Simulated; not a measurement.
# B2W (P6/mmm): further runs, part 2 of 2

The steps go on from the part before.

### 4 Band structure, PBEsol

Contents of input.yaml:

```yaml
crystal:
  lattice:
    - [3.02, 0.0, 0.0]
    - [-1.51, 2.6153967194, 0.0]
    - [0.0, 0.0, 3.05]
  atoms:
    - { symbol: W, position: [0.0, 0.0, 0.0] }
    - { symbol: B, position: [0.6666666667, 0.3333333333, 0.5] }
    - { symbol: B, position: [0.3333333333, 0.6666666667, 0.5] }
kpoints:
  mp_grid: { grid: [10, 10, 9] }
  band_path:
    path:
      - [0.0, 0.0, 0.0]
      - [0.5, 0.0, 0.0]
      - [0.3333333333, 0.3333333333, 0.0]
      - [0.0, 0.0, 0.0]
      - [0.0, 0.0, 0.5]
      - [0.5, 0.0, 0.5]
      - [0.3333333333, 0.3333333333, 0.5]
      - [0.0, 0.0, 0.5]
    npoints: 8
scf:
  occupations: { method: fermi_dirac, width: 0.05 }
hamiltonian:
  xc: pbesol
  pseudopotentials: { kind: all_electron, datasets: crystal }
output:
  forces: true
  stress: true
  eigenvalues: true
  elf: true
  volumetric_format: npy
```

Potentials or basis: all-electron PAW datasets made for the crystal.

The run is started by

```sh
dft run input.yaml --threads 2 --pin off --max-ram 8192MiB --backend cpu --events-out ev --progress --plain --runs-dir out
```

Output:

```text
Warning: RAYON_NUM_THREADS=2 ignored (pool sized by the plan → 2); use --threads N
hamiltonian.pseudopotentials.datasets: crystal makes datasets for this crystal and solves the spheres of its atoms anew in each pass: cutoff 400.0 eV, the density's 1600.0 eV; for an error of 0.50 meV an atom under PBE, 1.5 meV for the cell; an energy difference from a run of another recipe may be off by several times the error for the cell, under r2SCAN by more, where some 0.1 meV an atom stays at smaller errors; B in spheres of 0.868 Å, 3 of its electrons in bands; W in spheres of 1.376 Å, 6 of its electrons in bands, 22 on its site; only band paths and densities of states list, in semicore columns, the levels of the semicore shells that are solved separately: 4f of W, 5s of W, 5p of W
Engine: dft, aarch64-unknown-linux-gnu
Pseudopotentials: kind: all_electron
Pseudopotential: W, paw, valence charge 28, recommended cutoff 400 eV (normal), crystal/all_electron/pbesol/scalar/gaussian/W, Koelling and Harmon's equation, gaussian nucleus
Pseudopotential: B, paw, valence charge 3, recommended cutoff 400 eV (normal), crystal/all_electron/pbesol/scalar/gaussian/B, Koelling and Harmon's equation, gaussian nucleus
Functional definition: PBEsol
  exchange = pbesol_x
  correlation = pbesol_c
Crystal: 3 atoms, lattice volume = 24.090 Å³
Basis set: ecut = 400 eV, 405 PW (Γ), exchange–correlation on 40×40×40 points (8 copies of the dense FFT grid, shifted against one another)
Bands: 10, of which v1, the nominal top of the filled ones, is band 6 counted from 1 (5 counted from 0)
Symmetry: 24 space group operations
Space group: P6/mmm (ITA 191), of the structure as read, at distance tolerance 2.9e-5 Å
k-points: 70 of 900
Non-local potential: W, projectors of the file, l = 0: 1, l = 1: 1, l = 2: 2
Non-local potential: B, projectors of the file, l = 0: 1, l = 1: 1
PAW form: soft (Blöchl's): semilocal exchange-correlation on the pseudo side does not see the compensation charge
PAW one-centre angular grid: W, 590 points (default); XC on its mesh's 1823 points in the sphere
PAW one-centre angular grid: B, 110 points (default); XC on its mesh's 1929 points in the sphere
Initial density: superposition of atomic densities (neutral atoms: chi_scale 0, normalization atom)
Initial wavefunctions: pseudopotential atomic-orbital guess
Functional: x = pbesol(κ = 0.804, μ = 0.12345679012345678), c = pbesol(β = 0.046)
iter 1 solved again at ethr=8.56e-2 eV; its pass at ethr=1.00e-1 eV (dr2=1.03e1 eV) is discarded
SCF iter   1: F=—  HF=-440423.095796 eV  |F-HF|=—  |Δ(HF+E_count)|=         —  Δρ=1.69e-1  dr2=1.21e1  ethr=8.56e-2  ⟨swp⟩=2.0  Hψ=4215  notcnv=0
preconditioner: auto → none  [metal: Δε(μ)=0.091 eV  Ē_g=11.477 eV  σ=0.050 eV  W_gap=0.38  n_scr=8 (ndim 8)  ℏωp=26.2 eV  f_vac=0.000  D(μ)=0.84/eV (n_scr^D=8)  sad-step TF]
SCF iter   2: F=—  HF=-440420.563704 eV  |F-HF|=—  |Δ(HF+E_count)|=    2.53e0  Δρ=7.42e-2  dr2=2.32e0  ethr=8.56e-2  ⟨swp⟩=2.1  Hψ=1405  notcnv=0
SCF iter   3: F=—  HF=-440420.199147 eV  |F-HF|=—  |Δ(HF+E_count)|=   3.65e-1  Δρ=3.53e-2  dr2=5.05e-1  ethr=1.93e-2  ⟨swp⟩=3.4  Hψ=2094  notcnv=1
iter 4 solved again at ethr=4.05e-5 eV; its pass at ethr=4.21e-3 eV (dr2=4.86e-3 eV) is discarded
SCF iter   4: F=—  HF=-440420.071560 eV  |F-HF|=—  |Δ(HF+E_count)|=   1.28e-1  Δρ=4.61e-3  dr2=7.17e-3  ethr=4.05e-5  ⟨swp⟩=3.4  Hψ=3921  notcnv=0  defer=3
eigensolver tolerance schedule calibrated: the retry pair's looser diagonalisation under-reported the residual by θ = 0.32 (0.16/decade); ethr = c·dr2/N_el runs at the constant in force after the calibration composes with the one it found (an armed cap, an earlier calibration), c = 3.9e-2
SCF iter   5: F=—  HF=-440420.067513 eV  |F-HF|=—  |Δ(HF+E_count)|=   4.05e-3  Δρ=1.62e-3  dr2=7.05e-4  ethr=2.33e-5  ⟨swp⟩=3.2  Hψ=1482  notcnv=0  defer=3
SCF iter   6: F=—  HF=-440420.068014 eV  |F-HF|=—  |Δ(HF+E_count)|=   5.02e-4  Δρ=6.40e-4  dr2=1.16e-4  ethr=2.29e-6  ⟨swp⟩=3.4  Hψ=2174  notcnv=0  defer=1
SCF iter   7: F=—  HF=-440420.067983 eV  |F-HF|=—  |Δ(HF+E_count)|=   3.10e-5  Δρ=2.75e-4  dr2=2.67e-5  ethr=3.77e-7  ⟨swp⟩=3.2  Hψ=1626  notcnv=0
SCF iter   8: F=—  HF=-440420.067976 eV  |F-HF|=—  |Δ(HF+E_count)|=   7.78e-6  Δρ=3.69e-5  dr2=4.41e-7  ethr=8.66e-8  ⟨swp⟩=3.0  Hψ=1518  notcnv=0
SCF iter   9: F=-440420.067975 eV  HF=-440420.067976 eV  |F-HF|=4.62e-8  |Δ(HF+E_count)|=   1.60e-8  Δρ=1.19e-5  dr2=5.79e-8  ethr=1.43e-9  ⟨swp⟩=4.0  Hψ=1739  notcnv=0
SCF 1 converged in 9 iterations: F = -440420.067978 eV  dr2 = 5.79e-8
  Residual-converged pass: ⟨swp⟩=4.2  Hψ=1769  notcnv=0  max |occ|·‖R‖ = 6.4e-6 eV (tolerance 6.5e-6 eV)  dr2=6.22e-8  dr2_onsite=1.62e-8  max |Δocc| = 8.1e-10
NSCF: frozen V_eff on 57 k-points
SCF converged after 9 iterations
Free energy (F): -440420.067978 eV
Harris-Foulkes:  -440420.067978 eV  (|F-HF|=4.62e-8)
Internal energy: -440420.058502 eV  (E = F + TS)
E sigma→0 (E₀):  -440420.063240 eV
Entropy (-TS):   -0.009476 eV (-3.159 meV/atom)
Past the cutoff: the bands carry plane waves up to 1.75 times it, of which those up to 1.5 times it add -0.000147 eV an atom, each by itself; the spheres take 0.000075 eV an atom off the energy for waves past 1.75 times it
By the cutoff:   a pressure is off by up to 0.007 GPa (1.2 times the spheres' own share and the shells' term, over an atom's volume, and 0.004 GPa: a bound that held against runs at twice the plane waves)
Past the cutoffs: a stress includes 0.0027 GPa for waves and charges beyond them, in addition to the slope of what the spheres take
In the spheres:  the bands' charges fall short by 1.5e-6 e at most (sound up to 1e-3), those of shells solved beside the bands by 3.0e-7 e (sound up to 5e-4)
Fermi energy:    27.261835 eV
--- Per-component energies (eV) ---
  E_band       = 240.673848
  E_kinetic    = 220.857073
  E_local      = -4000.555130  (includes V_loc(G=0)·N_el)
  E_nonlocal   = 0.332160
  E_hartree    = 2353.348547
  E_xc         = -181.156350
  E_vxc        = -175.543165  (∫ρ·V_xc dr)
  E_paw        = -450203.296629  (= ΣΔE_a)
  E_vpaw       = -18225.909815  (= ΣTr[D̂ρ^β])
  E_ewald      = -6324.369465
  E_smearing   = -0.009476  (= −TS)
  E_closure    = 17714.781292  (closes the sum)
  Σ components = -440420.067978   (vs F -440420.067978, Δ=0.00e0)
  The terms above E_closure are by the made datasets' own strengths, without shells solved beside the bands.
--- Forces (eV/Å), atoms counted from 1 ---
  atom   1  W      0.00000000    -0.00000000     0.00000000
  atom   2  B     -0.00000000     0.00000000     0.00000000
  atom   3  B      0.00000000    -0.00000000    -0.00000000
  max |Σ_I F_I| component: 1.85e-17 eV/Å
--- Stress (GPa, compression-positive) ---
       24.700253      -0.000000      -0.000000
       -0.000000      24.700253      -0.000000
       -0.000000      -0.000000      39.313478
  P = ⅓ Tr σ = 29.5713 GPa (295.713 kbar)
  It holds what live shells' own plane waves past their cutoff add
--- Band table (eV; the first three rows and the last of 70) ---
  k-point 0: bands = ["10.5063", "20.9700", "20.9700", "21.0424", "23.5430", "27.6393", "27.6393", "30.6310", "30.6310", "30.7397"]
  k-point 1: bands = ["10.7639", "20.4560", "21.1467", "21.1467", "23.9956", "26.6190", "26.6190", "30.0243", "30.0243", "30.9442"]
  k-point 2: bands = ["11.4936", "19.1350", "21.6733", "21.6733", "25.0878", "25.1991", "25.1991", "28.5788", "28.5788", "30.8155"]
  k-point 69: bands = ["14.9866", "15.9318", "19.6887", "20.9410", "21.0754", "29.0112", "31.0272", "31.1588", "31.6400", "32.9108"]
  guard bands above this table: 0 of the run's 10 bands, where the rule asks 2: the bands that hold charge and the lowest empty level above them stay in the table. A level can be missing at the table's top as with no guard band: raise scf.n_extra_bands
```

It took 13 s on 2 threads of Arm Neoverse V2, shared host; peak memory 0.62 GiB.

What came out:

```
Free energy             : -440420.0680 eV
Pressure                : 29.6 GPa
Band gap along the path : none (metal or under the smearing width)
```

Levels at the corners of the path, in eV from the Fermi level:
| point | band 3 | band 4 | band 5 | band 6 | band 7 | band 8 | band 9 | band 10 |
| --- | --- | --- | --- | --- | --- | --- | --- | --- |
| Γ | -6.29 | -6.22 | -3.72 | 0.38 | 0.38 | 3.37 | 3.37 | 3.48 |
| M | -6.44 | -6.43 | -5.50 | -0.65 | 1.43 | 1.51 | 2.31 | 5.72 |
| K | -10.74 | -4.91 | -4.91 | -0.98 | -0.98 | -0.53 | 7.78 | 7.78 |
| Γ | -6.29 | -6.22 | -3.72 | 0.38 | 0.38 | 3.37 | 3.37 | 3.48 |
| A | -3.72 | -3.72 | -2.96 | -2.96 | -2.71 | -2.71 | 0.78 | 3.31 |
| L | -8.18 | -8.05 | -5.08 | 2.07 | 2.12 | 3.23 | 5.16 | 5.46 |
| H | -7.42 | -6.20 | -6.20 | 1.78 | 3.52 | 4.94 | 4.94 | 5.01 |
| A | -3.72 | -3.72 | -2.96 | -2.96 | -2.71 | -2.71 | 0.78 | 3.31 |

Caveat: the pressure on the cell as given is tens of GPa; spin-orbit coupling is left out, which moves the levels of the heavy elements.

### 5 Band structure, PBEsol

input.yaml: that of step 4 with these lines changed.

```diff
@@ -26,3 +26,6 @@
   xc: pbesol
-  pseudopotentials: { kind: all_electron, datasets: crystal }
+  pseudopotentials:
+    kind: all_electron
+    lapw: { basis_error: 0.002 }
+    dirac_shells: { W: ["4p", "4d"] }
 output:
@@ -31,3 +34 @@
   eigenvalues: true
-  elf: true
-  volumetric_format: npy
```

Potentials or basis: all-electron LAPW, inner shells corrected to Dirac's equation.

The run is started by

```sh
dft run input.yaml --threads 2 --pin off --max-ram 8192MiB --backend cpu --events-out ev --progress --plain --runs-dir out
```

Output:

```text
Warning: RAYON_NUM_THREADS=2 ignored (pool sized by the plan → 2); use --threads N
LAPW: plane waves up to 8.650 Å⁻¹, error target 2.0e-3 eV per atom; small_component_spin mean_spin; B in spheres of 0.872 Å, 5 of its electrons in bands, Dirac shells []; W in spheres of 1.334 Å, 44 of its electrons in bands, Dirac shells [2p, 3p, 4p, 3d, 4d] (how accurate: hamiltonian.pseudopotentials.lapw.basis_error, Limitations)
[... 2 set-up lines as earlier in the session ...]
[... 55 lines left out ...]
  P = ⅓ Tr σ = 29.6797 GPa (296.797 kbar)
--- Band table (eV; the first three rows and the last of 70) ---
  k-point 0: bands = ["-390.9590", "-390.9423", "-390.9423", "-206.4098", "-206.4051", "-206.4051", "-206.3921", "-206.3921", "-146.2225", "-146.2042", "-47.7888", "-12.1664", "-11.9033", "-11.9033", "-1.9652", "-1.9638", "-1.9638", "-1.9586", "-1.9586", "-1.9533", "-1.9215", "10.5124", "20.9744", "20.9744", "21.0460", "23.5500", "27.6443", "27.6443", "30.6370", "30.6370", "30.7464", "30.7464", "31.0009"]
  k-point 1: bands = ["-390.9590", "-390.9423", "-390.9423", "-206.4098", "-206.4051", "-206.4051", "-206.3921", "-206.3921", "-146.2225", "-146.2042", "-47.7868", "-12.2191", "-11.8986", "-11.8986", "-1.9670", "-1.9626", "-1.9626", "-1.9591", "-1.9591", "-1.9533", "-1.9215", "10.7702", "20.4608", "21.1511", "21.1511", "24.0015", "26.6240", "26.6240", "30.0301", "30.0301", "30.9485", "32.1541", "32.1541"]
  k-point 2: bands = ["-390.9590", "-390.9423", "-390.9423", "-206.4098", "-206.4051", "-206.4051", "-206.3921", "-206.3921", "-146.2225", "-146.2042", "-47.7816", "-12.3504", "-11.8866", "-11.8866", "-1.9713", "-1.9605", "-1.9605", "-1.9597", "-1.9597", "-1.9533", "-1.9214", "11.5002", "19.1411", "21.6777", "21.6777", "25.0927", "25.2037", "25.2037", "28.5841", "28.5841", "30.8198", "34.6985", "34.6985"]
  k-point 69: bands = ["-390.9590", "-390.9423", "-390.9423", "-206.4098", "-206.4051", "-206.4051", "-206.3921", "-206.3921", "-146.2145", "-146.2122", "-47.7313", "-12.4496", "-12.3226", "-12.2109", "-1.9694", "-1.9627", "-1.9606", "-1.9591", "-1.9561", "-1.9458", "-1.9323", "14.9909", "15.9361", "19.6963", "20.9468", "21.0824", "29.0166", "31.0351", "31.1676", "31.6459", "32.9184", "32.9720", "36.0104"]
```

Wall time 9 s (2 threads of Arm Neoverse V2, shared host); peak memory 0.37 GiB.

What came out:

| Item | Value |
| --- | --- |
| Free energy | -441052.3984 eV |
| Pressure | 29.7 GPa |
| Band gap along the path | none (metal or under the smearing width) |

Levels at the corners of the path, in eV from the Fermi level:
```csv
point,band 23,band 24,band 25,band 26,band 27,band 28,band 29,band 30,band 31,band 32
Γ,-6.29,-6.29,-6.22,-3.72,0.38,0.38,3.37,3.37,3.48,3.48
M,-11.26,-6.44,-6.43,-5.50,-0.65,1.43,1.51,2.31,5.72,7.05
K,-10.74,-10.74,-4.91,-4.91,-0.98,-0.98,-0.53,7.78,7.78,10.82
Γ,-6.29,-6.29,-6.22,-3.72,0.38,0.38,3.37,3.37,3.48,3.48
A,-11.49,-3.72,-3.72,-2.96,-2.96,-2.71,-2.71,0.78,3.31,7.78
L,-9.33,-8.18,-8.05,-5.08,2.07,2.13,3.23,5.16,5.47,6.09
H,-11.88,-7.42,-6.20,-6.20,1.78,3.53,4.94,4.94,5.01,5.01
A,-11.49,-3.72,-3.72,-2.96,-2.96,-2.71,-2.71,0.78,3.31,7.78
```

Caveat: the pressure on the cell as given is tens of GPa; spin-orbit coupling is left out, which moves the levels of the heavy elements.

### 6 Overview

| potentials or basis | cutoff (eV) | basis error allowed | pressure (GPa) |
| --- | --- | --- | --- |
| all-electron LAPW, scalar-relativistic | 285 | 0.002 eV/atom | 29.6 |
| all-electron LAPW, non-relativistic | 285 | 0.002 eV/atom | 46.1 |
| all-electron PAW datasets made for the crystal | 400 | - | 29.6 |
| all-electron LAPW, inner shells corrected to Dirac's equation | 285 | 0.002 eV/atom | 29.7 |

Alike in all rows: task band structure; level PBEsol; no spin polarisation; cell as given; k mesh 10 × 10 × 9; smearing fermi-dirac 0.05 eV.

Caveats: the pressure on the cell as given is tens of GPa; spin-orbit coupling is left out, which moves the levels of the heavy elements; relativity is left out, which matters for the heavier elements (some runs).

Compare energies only between runs with the same functional and basis.
